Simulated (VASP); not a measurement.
# PrCd (Pm-3m) in VASP: single point with PBE

Aim: the single point of PrCd with PBE.

Program: VASP 6.6.1. These are calculated values, not measurements. Logs are shortened: lines on timing, memory, paths and dates and some standing lists are left out, and cuts for length are marked.

### 1 The structure

It takes space group Pm-3m (No. 221, cubic). The conventional cell has a = 3.820 Å, b = 3.820 Å, c = 3.820 Å, α = 90.00°, β = 90.00°, γ = 90.00°. Around Pr (site symmetry m-3m) lie 8 Cd at 3.31 Å. Cd (site symmetry m-3m) has 8 Pr at 3.31 Å as nearest neighbours.

### 2 Single point, PBE, collinear spin, typed start

Input file INCAR:

```
PREC = Accurate
ENCUT = 520
EDIFF = 1E-7
ISMEAR = -1
SIGMA = 0.05
LREAL = F
LASPH = T
NELM = 150
ALGO = Fast
ISIF = 2
LWAVE = F
LCHARG = F
ISPIN = 2
MAGMOM = 3.5 0
LORBIT = 11
LMAXMIX = 6
GGA = PE
NBANDS = 24
```

Input file KPOINTS:

```
Automatic mesh
0
Gamma
  7 7 7
```

Input file POSCAR:

```
PrCd
1.0
    3.8200000000      0.0000000000      0.0000000000
    0.0000000000      3.8200000000      0.0000000000
    0.0000000000      0.0000000000      3.8200000000
Pr Cd
1 1
Direct
    0.5000000000      0.5000000000      0.5000000000
    0.0000000000      0.0000000000      0.0000000000
```

Potentials or basis: VASP PAW PBE potentials, release 64 (Pr, Cd).

Command:

```sh
> cat potpaw_PBE.64/Pr/POTCAR potpaw_PBE.64/Cd/POTCAR > POTCAR
> mpirun -np 1 vasp_std > vasp.out
```

OUTCAR:

```text
PREC = Accurate
   ENCUT = 520
   EDIFF = 1E-7
   ISMEAR = -1
   LREAL = F
   LASPH = T
   NELM = 150
   ISIF = 2
   ISPIN = 2
   LORBIT = 11
   GGA = PE

 ion  position               nearest neighbor table
   1  0.500  0.500  0.500-   2 3.31   2 3.31   2 3.31   2 3.31   2 3.31   2 3.31   2 3.31   2 3.31

   2  0.000  0.000  0.000-   1 3.31   1 3.31   1 3.31   1 3.31   1 3.31   1 3.31   1 3.31   1 3.31

  LATTYP: Found a simple cubic cell.
 ALAT       =     3.8200000000

  Lattice vectors:

 A1 = (   3.8200000000,   0.0000000000,   0.0000000000)
 A2 = (   0.0000000000,   3.8200000000,   0.0000000000)
 A3 = (   0.0000000000,   0.0000000000,   3.8200000000)

Analysis of symmetry for initial positions (statically):
=====================================================================
 Subroutine PRICEL returns:
 Original cell was already a primitive cell.

 Routine SETGRP: Setting up the symmetry group for a
 simple cubic supercell.

 Subroutine GETGRP returns: Found 48 space group operations
 (whereof 48 operations were pure point group operations)
 out of a pool of 48 trial point group operations.

The static configuration has the point symmetry O_h .

Analysis of symmetry for dynamics (positions and initial velocities):
=====================================================================
 Subroutine PRICEL returns:
 Original cell was already a primitive cell.

 Routine SETGRP: Setting up the symmetry group for a
 simple cubic supercell.

 Subroutine GETGRP returns: Found 48 space group operations
 (whereof 48 operations were pure point group operations)
 out of a pool of 48 trial point group operations.

The dynamic configuration has the point symmetry O_h .

Analysis of structural, dynamic, and magnetic symmetry:
=====================================================================
 Subroutine PRICEL returns:
 Original cell was already a primitive cell.

 Routine SETGRP: Setting up the symmetry group for a
 simple cubic supercell.

 Subroutine GETGRP returns: Found 48 space group operations
 (whereof 48 operations were pure point group operations)
 out of a pool of 48 trial point group operations.

The overall configuration has the point symmetry O_h .

 Subroutine INISYM returns: Found 48 space group operations
 (whereof 48 operations are pure point group operations),
 and found     1 'primitive' translations

----------------------------------------------------------------------------------------

                                     Primitive cell

  volume of cell :      55.7430

  direct lattice vectors                    reciprocal lattice vectors
     3.820000000  0.000000000  0.000000000     0.261780105  0.000000000  0.000000000
     0.000000000  3.820000000  0.000000000     0.000000000  0.261780105  0.000000000
     0.000000000  0.000000000  3.820000000     0.000000000  0.000000000  0.261780105

  length of vectors
     3.820000000  3.820000000  3.820000000     0.261780105  0.261780105  0.261780105

  position of ions in fractional coordinates (direct lattice)
     0.500000000  0.500000000  0.500000000
     0.000000000  0.000000000  0.000000000

  ion indices of the primitive-cell ions
   primitive index   ion index
                 1           1
                 2           2

----------------------------------------------------------------------------------------

 KPOINTS: Automatic mesh

Automatic generation of k-mesh.
 Grid dimensions read from file:
 generate k-points for:    7    7    7

 Generating k-lattice:

  Cartesian coordinates                     Fractional coordinates (reciprocal lattice)
     0.037397158  0.000000000  0.000000000     0.142857143  0.000000000  0.000000000
     0.000000000  0.037397158  0.000000000     0.000000000  0.142857143  0.000000000
     0.000000000  0.000000000  0.037397158     0.000000000  0.000000000  0.142857143

  Length of vectors
     0.037397158  0.037397158  0.037397158

  Shift w.r.t. Gamma in fractional coordinates (k-lattice)
     0.000000000  0.000000000  0.000000000

 Subroutine IBZKPT returns following result:
 ===========================================

 Found     20 irreducible k-points:

 Following reciprocal coordinates:
            Coordinates               Weight
  0.000000  0.000000  0.000000      1.000000
  0.142857  0.000000  0.000000      6.000000
  0.285714  0.000000  0.000000      6.000000
  0.428571  0.000000  0.000000      6.000000
  0.142857  0.142857  0.000000     12.000000
  0.285714  0.142857  0.000000     24.000000
[... 12 lines left out ...]
  0.428571  0.428571  0.285714     24.000000
  0.428571  0.428571  0.428571      8.000000
   k-points           NKPTS =     20   k-points in BZ     NKDIM =     20   number of bands    NBANDS=     24
   number of dos      NEDOS =    301   number of ions     NIONS =      2
   total plane-waves  NPLWV =  21952
   dimension x,y,z NGX =    28 NGY =   28 NGZ =   28
   dimension x,y,z NGXF=    56 NGYF=   56 NGZF=   56
   ions per type =               1   1
   NGX,Y,Z   is equivalent  to a cutoff of  12.19, 12.19, 12.19 a.u.
   NGXF,Y,Z  is equivalent  to a cutoff of  24.37, 24.37, 24.37 a.u.
 SYSTEM =  unknown system
   PREC   = accura    normal or accurate (medium, high low for compatibility)
   ISTART =      0    job   : 0-new  1-cont  2-samecut
   ICHARG =      2    charge: 1-file 2-atom 10-const
   ISPIN  =      2    spin polarized calculation?
   LNONCOLLINEAR =      F non collinear calculations
   LSORBIT =      F    spin-orbit coupling
   LASPH  =      T    aspherical Exc in radial PAW
   ENCUT  =  520.0 eV  38.22 Ry    6.18 a.u.   7.10  7.10  7.10*2*pi/ulx,y,z
   NELM   =    150;   NELMIN=  2; NELMDL= -5     # of ELM steps
   EDIFF  = 0.1E-06   stopping-criterion for ELM
   LREAL  =      F    real-space projection
   EDIFFG = 0.1E-05   stopping-criterion for IOM
   NSW    =      0    number of steps for IOM
   IBRION =     -1    ionic relax: 0-MD 1-quasi-New 2-CG
   NFREE  =      0    steps in history (QN), initial steepest desc. (CG)
   ISIF   =      2    stress and relaxation
   ISYM   =      2    0-nonsym 1-usesym 2-fastsym
   POTIM  = 0.5000    time-step for ionic-motion
   TEBEG  =    0.0;   TEEND  =   0.0 temperature during run
   PSTRESS=    0.0 pullay stress
   NELECT =      25.0000    total number of electrons
   NUPDOWN=      -1.0000    fix difference up-down
   EMIN   =  10.00;   EMAX   =-10.00  energy-range for DOS
   EFERMI =   0.00;   METHOD = LEGACY
   ISMEAR =    -1;   SIGMA  =   0.05  broadening in eV -4-tet -1-fermi 0-gaus
   EFERMI_NEDOS =   21; number of points for ismear=-14 and -15
   IALGO  =     68    algorithm
   IMIX   =      4    mixing-type and parameters
     AMIX     =   0.40;   BMIX     =  1.00
     AMIX_MAG =   1.60;   BMIX_MAG =  1.00
  volume/ion in A,a.u.               =      27.87       188.09
  Fermi-wavevector in a.u.,A,eV,Ry     =   1.253117  2.368047 21.365244  1.570301
  Thomas-Fermi vector in A             =   2.386985
   LORBIT       =     11    0 simple, 1 ext, 2 COOP (PROOUT), +10 PAW based schemes
   GGA     = PE    functional components
   LHFCALC =     F    Hartree Fock is set to
   AEXX    =    0.0000 exact exchange contribution
   IVDW    =     0    specifies the selected vdW correction
   LEPSILON=     F    determine dielectric tensor
   LRPA    =     F    only Hartree local field effects (RPA)
 spin polarized calculation
 RMM-DIIS sequential band-by-band and
  energy-cutoff  :      520.00
  volume of cell :       55.74
 maximum number of plane-waves:      1511
   NGX = 15   NGY = 15   NGZ = 15

 number of electron      24.9999989 magnetization       2.6847888

 Free energy of the ion-electron system (eV)
  ---------------------------------------------------
  ext. energy  EPLUGINS =         0.00000000
  ---------------------------------------------------
  free energy    TOTEN  =        -6.82345135 eV

  energy without entropy =       -6.71869433  energy(sigma->0) =       -6.77107284

 E-fermi :   4.7931     XC(G=0): -10.3761

 val. band max:        4.7886464464   @ k =   0.4286   0.4286   0.1429
 cond. band min:       4.7934105180   @ k =   0.2857   0.2857   0.2857
 fundamental gap:      0.0047640716
 Fermi energy:         4.7930561335

 spin component 1

 k-point     1 :       0.0000    0.0000    0.0000
  band No.  band energies     occupation
      1     -31.2415      1.00000
      2     -13.0832      1.00000
      3     -13.0832      1.00000
      4     -13.0832      1.00000
      5      -3.9012      1.00000
      6      -3.9012      1.00000
[... 16 lines left out ...]
     23       9.8789      0.00000
     24       9.8789      0.00000
[... 489 lines left out ...]
      1     -31.1455      1.00000
      2     -13.4545      1.00000
      3     -13.4541      1.00000
      4     -13.4541      1.00000
      5      -3.7414      1.00000
      6      -3.7119      1.00000
[... 16 lines left out ...]
     23       9.7644      0.00000
     24      11.9676      0.00000
 Fermi energy:         4.7930561335

 spin component 2

 k-point     1 :       0.0000    0.0000    0.0000
  band No.  band energies     occupation
      1     -30.1488      1.00000
      2     -12.2259      1.00000
      3     -12.2258      1.00000
      4     -12.2258      1.00000
      5      -3.8782      1.00000
      6      -3.8782      1.00000
[... 16 lines left out ...]
     23      10.2564      0.00000
     24      10.2565      0.00000
[... 490 lines left out ...]
      2     -12.6094      1.00000
      3     -12.6091      1.00000
      4     -12.6091      1.00000
      5      -3.7201      1.00000
      6      -3.6904      1.00000
[... 16 lines left out ...]
     23      10.3608      0.00000
     24      12.5608      0.00000

------------------------ aborting loop because EDIFF is reached ----------------------------------------

  FORCE on cell =-STRESS in cart. coord.  units (eV):
  Direction    XX          YY          ZZ          XY          YZ          ZX
  --------------------------------------------------------------------------------------
  -------------------------------------------------------------------------------------
  Total        0.8951134      0.8951134      0.8951134      0.0000000      0.0000000     -0.0000000
  in kB       25.7275572     25.7275572     25.7275572      0.0000000      0.0000000     -0.0000000
  external PRESSURE =      25.7275572 kB  Pullay stress =       0.0000000 kB

 VOLUME and BASIS-vectors are now :
 -----------------------------------------------------------------------------
  energy-cutoff  :      520.00
  volume of cell :       55.74
      direct lattice vectors                 reciprocal lattice vectors
     3.820000000  0.000000000  0.000000000     0.261780105  0.000000000  0.000000000
     0.000000000  3.820000000  0.000000000     0.000000000  0.261780105  0.000000000
     0.000000000  0.000000000  3.820000000     0.000000000  0.000000000  0.261780105

 POSITION                                       TOTAL-FORCE (eV/Angst)
 -----------------------------------------------------------------------------------
      1.91000      1.91000      1.91000         0.000000      0.000000      0.000000
      0.00000      0.00000      0.00000         0.000000      0.000000      0.000000
 -----------------------------------------------------------------------------------
    total drift:                               -0.000000      0.000000      0.000000

  FREE ENERGIE OF THE ION-ELECTRON SYSTEM (eV)
  ---------------------------------------------------
  free  energy   TOTEN  =        -6.8234513541 eV

  energy  without entropy=       -6.7186943299  energy(sigma->0) =       -6.77107284

 total charge

# of ion       s       p       d       f       tot
--------------------------------------------------
    1        1.980   5.328   0.504   2.197  10.010
    2        0.623   0.325   9.441   0.000  10.389
--------------------------------------------------
tot          2.603   5.653   9.945   2.197  20.399

 magnetization (x)

# of ion       s       p       d       f       tot
--------------------------------------------------
    1       -0.015  -0.034   0.127   2.124   2.203
    2       -0.010   0.022   0.007   0.000   0.020
--------------------------------------------------
tot         -0.024  -0.012   0.135   2.124   2.223
```

It took 2 min on 1 thread of Intel Xeon Platinum 8559C (Emerald Rapids), shared host; peak memory 0.21 GiB.

What came out:

| Item | Value |
| --- | --- |
| Free energy | -6.8235 eV |
| Pressure | 2.6 GPa |
| Band gap on the k mesh | none (metal or under the smearing width) |
| Net moment | 2.68 μB per cell |
| Site moments | Pr +2.20; Cd +0.02 μB |
| Valence electrons inside the program's atomic spheres | Pr 10.01; Cd 10.39 |

Caveat: the magnetic or orbital state may not be the lowest; spin-orbit coupling is left out, which moves the levels of the heavy elements; without U or exact exchange the f levels are misplaced, which can shift volumes. The state reached can hang on the start; a lower one may exist.
